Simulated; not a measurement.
Infrared modes and screening in AgRhO₂ (R-3m)

Perturbation theory with PBEsol on the PBEsol cell, ground state and force constants on an 8×8×8 mesh. The values are computed, spin-unpolarised, and not measurements.

It is trigonal, R-3m (No. 166); conventional cell a = 3.054 Å, c = 18.576 Å, 12.50 Å³ an atom. Around Ag lie 2 O at 2.09 Å; around Rh lie 6 O at 2.03 Å; around O lie 3 Rh at 2.03 Å and 1 Ag at 2.09 Å.

```cif
data_structure
_symmetry_space_group_name_H-M 'P 1'
_symmetry_Int_Tables_number 1
_cell_length_a 6.4380
_cell_length_b 6.4380
_cell_length_c 6.4380
_cell_angle_alpha 27.437
_cell_angle_beta 27.437
_cell_angle_gamma 27.437
_cell_volume 50.00
loop_
_atom_site_label
_atom_site_type_symbol
_atom_site_fract_x
_atom_site_fract_y
_atom_site_fract_z
_atom_site_occupancy
Ag1 Ag 0.00000 0.00000 0.00000 1
Rh1 Rh 0.50000 0.50000 0.50000 1
O1 O 0.88723 0.88723 0.88723 1
O2 O 0.11277 0.11277 0.11277 1
```

Optical modes without the longitudinal term:

| ω (cm⁻¹) | degeneracy | IR intensity, summed over the level ((D/Å)²/amu) |
| --- | --- | --- |
| 90 | 2 | 0.03 |
| 247 | 1 | 0.68 |
| 487 | 2 | 0.00 |
| 567 | 1 | 0.00 |
| 570 | 2 | 27.38 |
| 603 | 1 | 7.39 |

The zone-centre optical frequencies run from 90 to 603 cm⁻¹, none imaginary (the rest of the zone wasn't tested). With the long-range field the highest mode reaches 619 cm⁻¹. The program warns that the force constants, and all that is formed from them, aren't settled on this k mesh. Of the real levels 4 are infrared active, the strongest at 570 cm⁻¹.

The clamped-ion dielectric constant comes out as 13.81 along x and y, 15.73 along z. With the ions relaxed, ε⁰ is 15.7 along x and y, 17.1 along z. Born charges, averaged over directions: Ag +1.11, Rh +2.52, O -1.82 e.

For comparison, on the r2SCAN cell the mean ε∞ is 13.54 with PBE (ground state on 8×8×8; least gap 0.49 eV).

Spin-orbit coupling is left out.

Cost: 6 timed runs behind this took 6.6 s to 5.6 min of wall time each (median 30 s), on 2 threads of Arm Neoverse V1. For example: PBE band structure (4 atoms), 6.6 s; PBEsol relaxation (4 atoms), 19 s; PBE relaxation (4 atoms), 23 s; r2SCAN relaxation (4 atoms), 38 s; PBEsol phonon run, 5.6 min. Launch command: `dft run input.yaml --threads 2 --pin off --max-ram 2211MiB --backend cpu --events-out ev --progress --plain --runs-dir out`. This isn't a like-for-like benchmark. The hosts were shared, and the program was a development build.
